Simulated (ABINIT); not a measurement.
The system is YbSe.

```
CELL_PARAMETERS angstrom
0.00000 2.93350 2.93350
2.93350 0.00000 2.93350
2.93350 2.93350 0.00000
ATOMIC_POSITIONS crystal
Yb 0.00000 0.00000 0.00000
Se 0.50000 0.50000 0.50000
```

```yaml
Program: ABINIT 10.8.3 (patched build)
Task: relaxation of cell and atoms
Functional: PBEsol
Potentials_or_basis: JTH PAW PBE v2.0
Cutoff: 544 eV
k_mesh: 6 × 6 × 6
Occupations: fermi-dirac, width 0.05 eV
Spin: collinear spin, ferromagnetic start
Starting_moments: "[1.0, 0.0] μB"
```

At the start: pressure -3.4 GPa; volume 25.24 Å³/atom.

Q: Where does the relaxation end?

A: Over 5 steps the energy falls by 17.0 meV/atom and the volume is 23.72 Å³/atom (-6.0 %); space group Fm-3m (No. 225, to 0.05 Å); moment 0.00 μB per cell.

Step by step:
```
step  energy change (eV)  largest force (eV/Å)  pressure (GPa)  volume (Å³)
   1              0.0000                0.0000           -3.39        50.49
   2             -0.0102                0.0000           -2.90        49.97
   3             -0.0338                0.0000            0.37        47.17
   4             -0.0341                0.0000           -0.03        47.47
   5             -0.0341                0.0000            0.00        47.45
```

Final structure:
```xyz
2
Lattice="0.0000 2.8734 2.8734 2.8734 0.0000 2.8734 2.8734 2.8734 0.0000" Properties=species:S:1:pos:R:3 pbc="T T T"
Yb    0.0000    0.0000    0.0000
Se    2.8734    2.8734    2.8734
```

Caveat: small starting moments can end in a higher magnetic state in this program; the PAW data sets were made with another functional, which shifts forces and pressure a little; without U or exact exchange the f levels are misplaced, which can close gaps and shift moments and volumes.

Time and hardware: the PBEsol cell relaxation behind this (2 atoms in its input) took 13 min of wall time on one thread of Arm Neoverse V1. Launch command: `abinit run.abi > log 2>&1`. The host was shared, so the time is rough.
